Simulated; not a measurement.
**Relaxing SnPt**

Theory: DFT r2SCAN, scalar-relativistic, plane waves, PAW. Run with 500 eV cutoff, 12×12×8 k-mesh, Gaussian smearing of 0.10 eV, no spin polarisation.

What was changed: relaxed at 40 GPa.

Spin–orbit coupling is left out, which can shift energies with elements as heavy as these.

Other phases may be more stable at this pressure.

Command:

```bash
dft run input.yaml --threads 1 --pin off --max-ram 2560MiB --backend cpu --events-out ev --progress --plain --runs-dir out
```

Input:

```yaml
crystal:
  lattice:
    - [3.8727753333, 0.0, 0.0]
    - [-1.9363876666, 3.3539218218, 0.0]
    - [0.0, 0.0, 5.2006760044]
  atoms:
    - { symbol: Sn, position: [0.3333333333, 0.6666666667, 0.25] }
    - { symbol: Sn, position: [0.6666666667, 0.3333333333, 0.75] }
    - { symbol: Pt, position: [0.0, 0.0, 0.0] }
    - { symbol: Pt, position: [0.0, 0.0, 0.5] }
basis:
  ecutwfc: 500
kpoints:
  mp_grid: { grid: [12, 12, 8] }
hamiltonian:
  xc: r2scan
scf:
  occupations: { method: gaussian, width: 0.1 }
output:
  forces: true
  stress: true
  eigenvalues: true
relax:
  adjacent_minimum: "off"
  f_tol: 0.008
  max_steps: 50
  cell: { stress_tol: 0.08, p_target: 40.0 }
```

F is the free energy. Steps run on the plane waves of an earlier cell, but the last one, and at times one on the way, on a freshly chosen basis, so a repeated geometry can differ a little in energy. The relaxation lowers the enthalpy F + PV at the target pressure, so F itself can rise.

At step 2 F + PV rises: a step can overshoot before the optimiser corrects it.

Steps:

| step | F − F(1) (eV) | largest force component (eV/Å) | V (Å³/atom) | P (GPa) |
| --- | --- | --- | --- | --- |
| 1 | 0.0000 | 0.000 | 16.888 | 42.69 |
| 2 | -0.3790 | 0.000 | 17.285 | 34.54 |
| 3 | -0.1367 | 0.000 | 17.016 | 39.82 |
| 4 | -0.1284 | 0.000 | 17.008 | 39.99 |
| 5 | -0.1285 | 0.000 | 17.008 | 39.99 |

Relaxed structure:

```yaml
crystal:
  lattice:
    - [3.86881, 0.00000, 0.00000]
    - [-1.93441, 3.35049, 0.00000]
    - [0.00000, 0.00000, 5.24834]
  atoms:
    - { symbol: Sn, position: [0.33333, 0.66667, 0.25000] }
    - { symbol: Sn, position: [0.66667, 0.33333, 0.75000] }
    - { symbol: Pt, position: [0.00000, 0.00000, 0.00000] }
    - { symbol: Pt, position: [0.00000, 0.00000, 0.50000] }
```

It takes space group P6_3/mmc (No. 194, hexagonal). The conventional cell has a = 3.869 Å, b = 3.869 Å, c = 5.248 Å, α = 90.00°, β = 90.00°, γ = 120.00°. Around Sn (site symmetry -6m2) lie 6 Pt at 2.59 Å. Pt (site symmetry -3m) has 6 Sn at 2.59 Å and 2 Pt at 2.62 Å as nearest neighbours.

The run converged. The run took 2.7 min on 1 thread of Arm Neoverse V1 (shared host), peak memory 0.67 GiB.